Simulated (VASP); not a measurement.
# CaSe (F-43m) in VASP: a series of runs, part 2 of 2

VASP 6.6.1. Earlier steps stand in the parts before.

## Step 3: EvGW0 quasiparticle levels, PBEsol

The input, POSCAR:

```
CaSe
1.0
    0.0000000000      3.3000000000      3.3000000000
    3.3000000000      0.0000000000      3.3000000000
    3.3000000000      3.3000000000      0.0000000000
Se Ca
1 1
Direct
    0.2500000000      0.2500000000      0.2500000000
    0.0000000000      0.0000000000      0.0000000000
```

The input, INCAR.step1:

```
  PREC = Accurate
  ENCUT = 450
  EDIFF = 1E-8
  ISMEAR = 0
  SIGMA = 0.01
  LREAL = False
  LASPH = True
  NELM = 100
  ALGO = Normal
  LWAVE = True
  LCHARG = False
  GGA = PS
```

The input, INCAR.step2:

```
  PREC = Accurate
  ENCUT = 450
  EDIFF = 1E-8
  ISMEAR = 0
  SIGMA = 0.01
  LREAL = False
  LASPH = True
  NELM = 1
  ALGO = Exact
  LWAVE = True
  LCHARG = False
  GGA = PS
  NBANDS = 469
  LOPTICS = True
  ISTART = 1
```

The input, INCAR.step3:

```
  PREC = Accurate
  ENCUT = 450
  EDIFF = 1E-8
  ISMEAR = 0
  SIGMA = 0.01
  LREAL = False
  LASPH = True
  ALGO = EVGW0
  LWAVE = False
  LCHARG = False
  GGA = PS
  NELMGW = 4
  NBANDS = 469
  ENCUTGW = 200
  NOMEGA = 64
  PRECFOCK = Fast
  ISTART = 1
  NBANDSGW = 16
```

The input, KPOINTS:

```
Automatic mesh
0
Gamma
  3 3 3
```

Potentials or basis: VASP PAW PBE potentials, release 64 (Se_GW, Ca_sv_GW).

The run is started by

```console
> cat potpaw_PBE.64/Se_GW/POTCAR potpaw_PBE.64/Ca_sv_GW/POTCAR > POTCAR
> cp INCAR.step1 INCAR
> mpirun -np 1 vasp_std > vasp.out
> cp INCAR.step2 INCAR
> mpirun -np 1 vasp_std > vasp.out
> cp INCAR.step3 INCAR
> mpirun -np 1 vasp_std > vasp.out
```

OUTCAR:

```text
PREC = Accurate
   ENCUT = 450
   EDIFF = 1E-8
   ISMEAR = 0
   LREAL = False
   LASPH = True
   GGA = PS
   NELMGW = 4
   ENCUTGW = 200
   PRECFOCK = Fast
   ISTART = 1

 ion  position               nearest neighbor table
   1  0.250  0.250  0.250-   2 2.86   2 2.86   2 2.86   2 2.86
   2  0.000  0.000  0.000-   1 2.86   1 2.86   1 2.86   1 2.86

  LATTYP: Found a face centered cubic cell.
 ALAT       =     6.6000000000

  Lattice vectors:

 A1 = (   0.0000000000,   3.3000000000,   3.3000000000)
 A2 = (   3.3000000000,   0.0000000000,   3.3000000000)
 A3 = (   3.3000000000,   3.3000000000,   0.0000000000)

Analysis of symmetry for initial positions (statically):
=====================================================================
 Subroutine PRICEL returns:
 Original cell was already a primitive cell.

[... 122 lines left out ...]
  Fermi-wavevector in a.u.,A,eV,Ry     =   0.992181  1.874950 13.393889  0.984423
  Thomas-Fermi vector in A             =   2.123975
   LORBIT       =      0    0 simple, 1 ext, 2 COOP (PROOUT), +10 PAW based schemes
   GGA     = PS    functional components
   LHFCALC =     T    Hartree Fock is set to
   PRECFOCK=fast      Normal, Fast or Accurate (Low or Medium for compatibility)
   ENCUT4O =  -1.0   cutoff for four orbital integrals eV
   NKREDX  =     1    reduce k-point grid by
   NKREDY  =     1    reduce k-point grid by
   NKREDZ  =     1    reduce k-point grid by
   AEXX    =    1.0000 exact exchange contribution
   HFSCREEN=    0.0000 screening length (either q_TF or 0.3 A-1)
   HFSCREENC=   0.0000 screening length for correlation (either q_TF or 0.3 A-1)
   ENCUTFOCK=  -1.0 apply spherical cutoff to Coloumb kernel
   IVDW    =     0    specifies the selected vdW correction
   LEPSILON=     F    determine dielectric tensor
   LRPA    =     F    only Hartree local field effects (RPA)
   LRPAFORCE           =     F    calculate RPA forces
   ENCUTGW             = 200.0    cutoff for response function in eV
   ENCUTGWSOFT         = 160.0    soft cutoff for Coulomb kernel in GW response function in eV
   ENCUTLF             =  -1.0    cutoff for local field effects
   NELMGW              =     4    number of iterations in solving QP/BSE equation
   NELMHF              =     1    number of iterations in the inner HF iteration
   NKREDLFX            =     1    NKREDLFY  =   1   NKREDLFZ  =   1
 non-spin polarized calculation
 Gauss-broadening in eV      SIGMA  =   0.01
  energy-cutoff  :      450.00
  volume of cell :       71.87
 maximum number of plane-waves:      1580
  NGX = 18; NGY = 18; NGZ = 18
   NGX = 17   NGY = 17   NGZ = 17
 maximum number of plane-waves:       468

 QP shifts <psi_nk| G(iteration)W_0 |psi_nk>: iteration 1
 for sc-GW calculations column KS-energies equals QP-energies in previous step
 and V_xc(KS)=  KS-energies - (<T + V_ion + V_H > + <T+V_H+V_ion>^1  + <V_x>^1)

 k-point   1 :       0.0000    0.0000    0.0000
  band No.  KS-energies  QP-energies   sigma(KS)   V_xc(KS)     V^pw_x(r,r')   Z            occupation Imag(sigma)

      1     -38.5395     -39.8862     -22.9117     -20.5336     -34.4066       0.5663       2.0000       0.9344
      2     -19.6250     -21.6975     -22.8000     -19.7991     -27.7943       0.6906       2.0000       0.3394
      3     -19.6250     -21.6975     -22.8000     -19.7991     -27.7943       0.6906       2.0000       0.3394
      4     -19.6250     -21.6975     -22.8000     -19.7991     -27.7943       0.6906       2.0000       0.3394
      5      -9.9063     -10.9040     -14.1995     -12.6688     -19.7813       0.6518       2.0000       1.1991
      6       0.3224      -0.8058     -13.1633     -11.6413     -14.4923       0.7412       2.0000       0.1405
[... 301 lines left out ...]
      2     -22.4809     -22.5372     -22.6154       0.0510     -27.7573       0.6741       2.0000       0.4156
      3     -22.4712     -22.5270     -22.6679       0.1141     -27.7792       0.6761       2.0000       0.3484
      4     -22.4588     -22.5136     -22.6868       0.1478     -27.7931       0.6836       2.0000       0.3440
      5     -11.0235     -11.0485     -14.5509       3.4899     -20.0050       0.6651       2.0000       1.0918
      6      -1.9332      -1.9431     -12.2017      10.2553     -13.8555       0.7497       2.0000       0.1793
[... 8 lines left out ...]
     15       9.9741       9.9815      -9.3738      19.3578      -4.8221       0.7484       0.0000      -0.3058
     16      11.5058      11.5168     -10.2633      21.7840      -5.2150       0.7328       0.0000      -0.4658
```

OUTCAR.step1:

```text
PREC = Accurate
   ENCUT = 450
   EDIFF = 1E-8
   ISMEAR = 0
   LREAL = False
[... 259 lines left out ...]
      1.65000      1.65000      1.65000         0.000000      0.000000     -0.000000
      0.00000      0.00000      0.00000        -0.000000     -0.000000      0.000000
 -----------------------------------------------------------------------------------
    total drift:                                0.000000      0.000000      0.000000

  FREE ENERGIE OF THE ION-ELECTRON SYSTEM (eV)
  ---------------------------------------------------
  free  energy   TOTEN  =       -14.3196877153 eV

  energy  without entropy=      -14.3196877153  energy(sigma->0) =      -14.31968772
```

OUTCAR.step2:

```text
PREC = Accurate
   ENCUT = 450
   EDIFF = 1E-8
   ISMEAR = 0
   LREAL = False
[... 625 lines left out ...]
     0.00000     4.74991     4.74991     4.74991    -0.00000    -0.00000    -0.00000
     2.80178     7.41775     7.41775     7.41775    -0.00000    -0.00000    -0.00000
     5.60356    -1.02899    -1.02899    -1.02899     0.00000    -0.00000     0.00000
     8.40533     0.26918     0.26918     0.26918    -0.00000    -0.00000    -0.00000
    11.20711    -0.23019    -0.23019    -0.23019     0.00000     0.00000     0.00000
    14.00889     0.09694     0.09694     0.09694     0.00000     0.00000     0.00000
[... 92 lines left out ...]
   274.57425     0.99592     0.99592     0.99592     0.00000     0.00000     0.00000
   277.37603     0.99601     0.99601     0.99601     0.00000     0.00000     0.00000
```

Wall time 16 min (1 thread of Intel Xeon Platinum 8259CL at 2.50GHz (Skylake/Cascade Lake), shared host); peak memory 0.91 GiB.

Results:

```yaml
Band_gap_on_the_k_mesh_mean-field_level: 3.01 eV, indirect (least direct gap 3.09 eV)
Quasiparticle_gap: 4.92 eV
Least_direct_quasiparticle_gap: 4.95 eV
```

Quasiparticle gap after each update of the energies (eV): 4.55, 4.84, 4.90, 4.92

Caveat: the k mesh is coarse (spacing up to 0.55 Å⁻¹), so the values aren't converged; bands, screening cutoff and mesh are small and nothing is extrapolated, so the quasiparticle values aren't converged; the PAW data sets were made with another functional, which shifts forces and pressure a little; an odd mesh through Γ misses points on the zone boundary, where band edges often lie.

## Step 4: G0W0 quasiparticle levels, PBE

POSCAR is that of step 3.

The input, INCAR.step1:

```
PREC = Accurate
ENCUT = 450
EDIFF = 1E-8
ISMEAR = 0
SIGMA = 0.01
LREAL = False
LASPH = True
NELM = 80
ALGO = Normal
LWAVE = True
LCHARG = False
GGA = PE
```

The input, INCAR.step2:

```
PREC = Accurate
ENCUT = 450
EDIFF = 1E-8
ISMEAR = 0
SIGMA = 0.01
LREAL = False
LASPH = True
NELM = 1
ALGO = Exact
LWAVE = True
LCHARG = False
GGA = PE
NBANDS = 692
LOPTICS = True
ISTART = 1
```

The input, INCAR.step3:

```
PREC = Accurate
ENCUT = 450
EDIFF = 1E-8
ISMEAR = 0
SIGMA = 0.01
LREAL = False
LASPH = True
ALGO = EVGW0
LWAVE = False
LCHARG = False
GGA = PE
NELMGW = 1
NBANDS = 692
ENCUTGW = 200
NOMEGA = 64
PRECFOCK = Fast
ISTART = 1
NBANDSGW = 16
```

The input, KPOINTS:

```
regular mesh
0
Gamma
  3 3 3
```

Potentials or basis: VASP PAW PBE potentials, release 64 (Se_GW, Ca_sv_GW).

The run is started by

```console
> cat potpaw_PBE.64/Se_GW/POTCAR potpaw_PBE.64/Ca_sv_GW/POTCAR > POTCAR
> cp INCAR.step1 INCAR
> mpirun -np 1 vasp_std > vasp.out
> cp INCAR.step2 INCAR
> mpirun -np 1 vasp_std > vasp.out
> cp INCAR.step3 INCAR
> mpirun -np 1 vasp_std > vasp.out
```

OUTCAR:

```text
PREC = Accurate
   ENCUT = 450
   EDIFF = 1E-8
   ISMEAR = 0
   LREAL = False
   LASPH = True
   GGA = PE
   NELMGW = 1
   ENCUTGW = 200
   PRECFOCK = Fast
   ISTART = 1

 ion  position               nearest neighbor table
   1  0.250  0.250  0.250-   2 2.86   2 2.86   2 2.86   2 2.86
   2  0.000  0.000  0.000-   1 2.86   1 2.86   1 2.86   1 2.86

  LATTYP: Found a face centered cubic cell.
 ALAT       =     6.6000000000

  Lattice vectors:

 A1 = (   0.0000000000,   3.3000000000,   3.3000000000)
 A2 = (   3.3000000000,   0.0000000000,   3.3000000000)
 A3 = (   3.3000000000,   3.3000000000,   0.0000000000)

Analysis of symmetry for initial positions (statically):
=====================================================================
 Subroutine PRICEL returns:
 Original cell was already a primitive cell.

 Routine SETGRP: Setting up the symmetry group for a
 face centered cubic supercell.

 Subroutine GETGRP returns: Found 24 space group operations
 (whereof 24 operations were pure point group operations)
 out of a pool of 48 trial point group operations.

The static configuration has the point symmetry T_d .

Analysis of symmetry for dynamics (positions and initial velocities):
=====================================================================
 Subroutine PRICEL returns:
 Original cell was already a primitive cell.

 Routine SETGRP: Setting up the symmetry group for a
 face centered cubic supercell.

 Subroutine GETGRP returns: Found 24 space group operations
[... 75 lines left out ...]
   ICHARG =      0    charge: 1-file 2-atom 10-const
   ISPIN  =      1    spin polarized calculation?
   LNONCOLLINEAR =      F non collinear calculations
   LSORBIT =      F    spin-orbit coupling
   LASPH  =      T    aspherical Exc in radial PAW
   ENCUT  =  450.0 eV  33.07 Ry    5.75 a.u.   8.07  8.07  8.07*2*pi/ulx,y,z
   NELM   =     60;   NELMIN=  2; NELMDL=  0     # of ELM steps
   EDIFF  = 0.1E-07   stopping-criterion for ELM
   LREAL  =      F    real-space projection
   EDIFFG = 0.1E-06   stopping-criterion for IOM
   NSW    =      0    number of steps for IOM
   IBRION =     -1    ionic relax: 0-MD 1-quasi-New 2-CG
   NFREE  =      0    steps in history (QN), initial steepest desc. (CG)
   ISIF   =      0    stress and relaxation
   ISYM   =      3    0-nonsym 1-usesym 2-fastsym
   POTIM  = 0.5000    time-step for ionic-motion
   TEBEG  =    0.0;   TEEND  =   0.0 temperature during run
   PSTRESS=    0.0 pullay stress
   NELECT =      16.0000    total number of electrons
   NUPDOWN=      -1.0000    fix difference up-down
   EMIN   =  10.00;   EMAX   =-10.00  energy-range for DOS
   EFERMI =   0.00;   METHOD = LEGACY
   ISMEAR =     0;   SIGMA  =   0.01  broadening in eV -4-tet -1-fermi 0-gaus
   EFERMI_NEDOS =   21; number of points for ismear=-14 and -15
   IALGO  =     38    algorithm
   IMIX   =      4    mixing-type and parameters
     AMIX     =   0.40;   BMIX     =  1.00
     AMIX_MAG =   1.60;   BMIX_MAG =  1.00
  volume/ion in A,a.u.               =      35.94       242.51
  Fermi-wavevector in a.u.,A,eV,Ry     =   0.992181  1.874950 13.393889  0.984423
  Thomas-Fermi vector in A             =   2.123975
   LORBIT       =      0    0 simple, 1 ext, 2 COOP (PROOUT), +10 PAW based schemes
   GGA     = PE    functional components
   LHFCALC =     T    Hartree Fock is set to
   PRECFOCK=fast      Normal, Fast or Accurate (Low or Medium for compatibility)
   ENCUT4O =  -1.0   cutoff for four orbital integrals eV
   NKREDX  =     1    reduce k-point grid by
   NKREDY  =     1    reduce k-point grid by
   NKREDZ  =     1    reduce k-point grid by
   AEXX    =    1.0000 exact exchange contribution
   HFSCREEN=    0.0000 screening length (either q_TF or 0.3 A-1)
   HFSCREENC=   0.0000 screening length for correlation (either q_TF or 0.3 A-1)
   ENCUTFOCK=  -1.0 apply spherical cutoff to Coloumb kernel
   IVDW    =     0    specifies the selected vdW correction
   LEPSILON=     F    determine dielectric tensor
   LRPA    =     F    only Hartree local field effects (RPA)
   LRPAFORCE           =     F    calculate RPA forces
   ENCUTGW             = 200.0    cutoff for response function in eV
   ENCUTGWSOFT         = 160.0    soft cutoff for Coulomb kernel in GW response function in eV
   ENCUTLF             =  -1.0    cutoff for local field effects
   NELMGW              =     1    number of iterations in solving QP/BSE equation
   NELMHF              =     1    number of iterations in the inner HF iteration
   NKREDLFX            =     1    NKREDLFY  =   1   NKREDLFZ  =   1
 non-spin polarized calculation
 Gauss-broadening in eV      SIGMA  =   0.01
  energy-cutoff  :      450.00
  volume of cell :       71.87
 maximum number of plane-waves:      1580
  NGX = 18; NGY = 18; NGZ = 18
   NGX = 17   NGY = 17   NGZ = 17
 maximum number of plane-waves:       468

 QP shifts <psi_nk| G(iteration)W_0 |psi_nk>: iteration 1
 for sc-GW calculations column KS-energies equals QP-energies in previous step
 and V_xc(KS)=  KS-energies - (<T + V_ion + V_H > + <T+V_H+V_ion>^1  + <V_x>^1)

 k-point   1 :       0.0000    0.0000    0.0000
  band No.  KS-energies  QP-energies   sigma(KS)   V_xc(KS)     V^pw_x(r,r')   Z            occupation Imag(sigma)

      1     -38.6347     -39.9216     -23.0139     -20.7360     -34.4518       0.5649       2.0000       0.9272
      2     -19.6427     -21.7068     -22.8974     -19.9180     -27.8383       0.6928       2.0000       0.3414
      3     -19.6427     -21.7068     -22.8974     -19.9180     -27.8383       0.6928       2.0000       0.3414
      4     -19.6427     -21.7068     -22.8974     -19.9180     -27.8383       0.6928       2.0000       0.3414
      5      -9.7869     -10.8598     -14.2559     -12.6196     -19.8000       0.6557       2.0000       1.1999
      6       0.4284      -0.7898     -13.2312     -11.5944     -14.5274       0.7443       2.0000       0.1428
[... 55 lines left out ...]
      2     -19.6802     -21.6841     -22.8056     -19.8357     -27.8035       0.6747       2.0000       0.4062
      3     -19.6617     -21.6962     -22.8735     -19.8785     -27.8242       0.6793       2.0000       0.3500
      4     -19.6517     -21.7039     -22.8907     -19.9013     -27.8374       0.6865       2.0000       0.3457
      5      -9.4846     -10.5587     -14.6390     -13.0394     -20.0191       0.6715       2.0000       1.0997
      6      -0.2553      -1.6264     -12.4152     -10.5812     -13.9043       0.7476       2.0000       0.1667
[... 8 lines left out ...]
     15       8.9872       9.8126      -9.2854     -10.3839      -4.8099       0.7514       0.0000      -0.3068
     16      10.2813      11.2861     -10.0570     -11.4247      -5.1458       0.7347       0.0000      -0.4512
```

OUTCAR.step1:

```text
PREC = Accurate
   ENCUT = 450
   EDIFF = 1E-8
   ISMEAR = 0
   LREAL = False
[... 259 lines left out ...]
      1.65000      1.65000      1.65000        -0.000000     -0.000000     -0.000000
      0.00000      0.00000      0.00000         0.000000      0.000000      0.000000
 -----------------------------------------------------------------------------------
    total drift:                                0.000000      0.000000      0.000000

  FREE ENERGIE OF THE ION-ELECTRON SYSTEM (eV)
  ---------------------------------------------------
  free  energy   TOTEN  =       -13.8938189539 eV

  energy  without entropy=      -13.8938189539  energy(sigma->0) =      -13.89381895
```

OUTCAR.step2:

```text
PREC = Accurate
   ENCUT = 450
   EDIFF = 1E-8
   ISMEAR = 0
   LREAL = False
[... 625 lines left out ...]
     0.00000     4.59446     4.59446     4.59446     0.00000     0.00000     0.00000
     3.52822     5.92306     5.92306     5.92306     0.00000     0.00000     0.00000
     7.05644    -1.03775    -1.03775    -1.03775    -0.00000    -0.00000    -0.00000
    10.58466    -0.69315    -0.69315    -0.69315    -0.00000    -0.00000     0.00000
    14.11288     0.18227     0.18227     0.18227    -0.00000    -0.00000     0.00000
    17.64110     0.48207     0.48207     0.48207    -0.00000    -0.00000     0.00000
[... 92 lines left out ...]
   345.76547     0.99744     0.99744     0.99744    -0.00000    -0.00000    -0.00000
   349.29369     0.99750     0.99750     0.99750    -0.00000    -0.00000    -0.00000
```

Wall time 9.1 min (1 thread of Intel Xeon Platinum 8175M at 2.50GHz (Skylake/Cascade Lake), shared host); peak memory 1.1 GiB.

What came out:

- Band gap on the k mesh, mean-field level: 3.15 eV, indirect (least direct gap 3.23 eV)
- Quasiparticle gap: 4.61 eV
- Least direct quasiparticle gap: 4.63 eV

Caveat: the k mesh is coarse (spacing up to 0.55 Å⁻¹), so the values aren't converged; bands, screening cutoff and mesh are small and nothing is extrapolated, so the quasiparticle values aren't converged; an odd mesh through Γ misses points on the zone boundary, where band edges often lie.

## Step 5: For comparison

An earlier run on the cell as given: functional PBE; potentials or basis VASP PAW PBE potentials, release 64 (Se, Ca_sv); cutoff 520 eV; k mesh 7 × 7 × 7; occupations fermi-dirac, width 0.05 eV; no spin polarisation.

- Pressure: -0.1 GPa
- Band gap on the k mesh: 3.15 eV, indirect (least direct gap 3.24 eV)
